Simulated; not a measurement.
## Does Sr2HfO4 in I4/mmm form from HfO2 and SrO?

Plane-wave DFT with scalar-relativistic PAW potentials, cutoff 420 eV, Γ-centred meshes chosen by cell and gap, Gaussian smearing with energies taken to zero width. Every cell was relaxed (cell and atoms) in a run of its own, within the symmetry of its start. Functional: PBE.

The ternary relaxed to I4/mmm, 7 atoms in the computed cell, a = 4.126 Å, c = 12.806 Å; sites (symmetry × multiplicity) Sr 4mm × 4, Hf 4/mmm × 2, O 4mm × 4 + mmm. × 4.

Total energies hold large constants for each element; a whole number of eV per atom of each element is taken off below, which cancels in a balanced reaction.

| compound | lowest structure computed | structures tried | V (Å³/atom) | gap on mesh (eV) | E (eV per formula unit, common shift removed) |
| --- | --- | --- | --- | --- | --- |
| Sr2HfO4 | I4/mmm | 1 | 15.58 | 3.69 | -22.6093 |
| HfO2 | I4_1/amd | 11 | 14.33 | 4.43 | -10.6928 |
| SrO | Fm-3m | 7 | 17.52 | 3.33 | -5.6287 |

Task: Balance the reaction and work out its energy at 0 K.

Result: The balance is HfO2 + 2 SrO → Sr2HfO4. ΔE = -0.659 eV per formula unit, -94 meV/atom, and the volume changes by -3.6 %. The ternary lies below these binaries, so it can form from them; whether it is stable also hangs on other ternaries and on other oxidation states, which this balance leaves out. Against the elements it is bound by 3.13 eV/atom, 33 times the size of this reaction energy: most of the binding is already in the binaries, and stability is decided by the small rest. A lower form of a binary that wasn't tried would raise the value, and a lower form of the ternary would lower it. This functional puts HfO2 lowest in I4_1/amd, which isn't its usual phase at room temperature.

Spin-orbit coupling is left out, which matters for the bands of heavy elements.

Timing: 6 timed runs behind this needed 2.9 s to 2 min of wall time each (median 28 s), on 1 to 4 threads of Arm Neoverse N1 or Intel Xeon Platinum 8259CL (Skylake/Cascade Lake), where recorded. Launch command of the longest: `dft run input.yaml --threads 1 --pin off --max-ram 2560MiB --backend cpu --events-out ev --progress --plain --runs-dir out`. Some hosts were shared, so the times are rough. The program was a development build.
